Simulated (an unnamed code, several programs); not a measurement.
BaWO4 (I4_1/a) from a database of computed structures, relaxed with r2SCAN in the unnamed code (plane waves, PAW): the symmetry is I4_1/a (No. 88, tetragonal); conventional cell a = 5.644 Å, c = 12.685 Å, 16.83 Å³ an atom. Ba has 8 O at 2.75–2.79 Å; W has 4 O at 1.78 Å; O has 1 W at 1.78 Å and 2 Ba at 2.75–2.79 Å. The cell was then scaled with its shape and fractional coordinates held, which makes it stiffer than a relaxed compression. No spin polarisation and no zero-point or thermal motion.

```
V (Å³/atom)  E (meV/atom)
     15.824         31.73
     16.329          7.53
     16.834          0.00
     17.844         25.55
```

(1) Pass a cubic E = c₀ + c₁u + c₂u² + c₃u³, with u = V − 16.708 Å³, through these points.

(2) Where is the minimum, and what bulk modulus follows?

(3) Predict the energy and the pressure at the withheld volume, 17.339 Å³.

Answers

(1) c₀ = 0.45, c₁ = -7.177, c₂ = 29.225, c₃ = -3.0412 (meV and Å³).

(2) dE/du = 0 at u = +0.125, so V₀ = 16.83 Å³. B = V₀ d²E/dV² = 16.83 × (2c₂ + 6c₃u) = 16.83 × 56.165 = 945 meV/Å³, and 1 meV/Å³ is 0.16022 GPa: 151 GPa. A third-order Birch-Murnaghan fit to all five points gives 16.84 Å³ and 150 GPa.

(3) With u = +0.631: E ≈ 6.79 meV and P = −dE/dV ≈ -4.18 GPa. The run gives 6.70 meV and, from its stress, -4.16 GPa.

Cost: 5 of the runs behind this (r2SCAN single point; inputs of 12 atoms) needed 43 to 54 s of wall time each (median 46 s), on 2 threads of Intel Xeon Platinum 8259CL (Skylake/Cascade Lake). Launch command: `dft run input.yaml --threads 2 --pin off --max-ram 3686MiB --backend cpu --events-out ev --progress --plain --runs-dir out`. The hosts were shared, so the times are rough. The unnamed code was a development build.
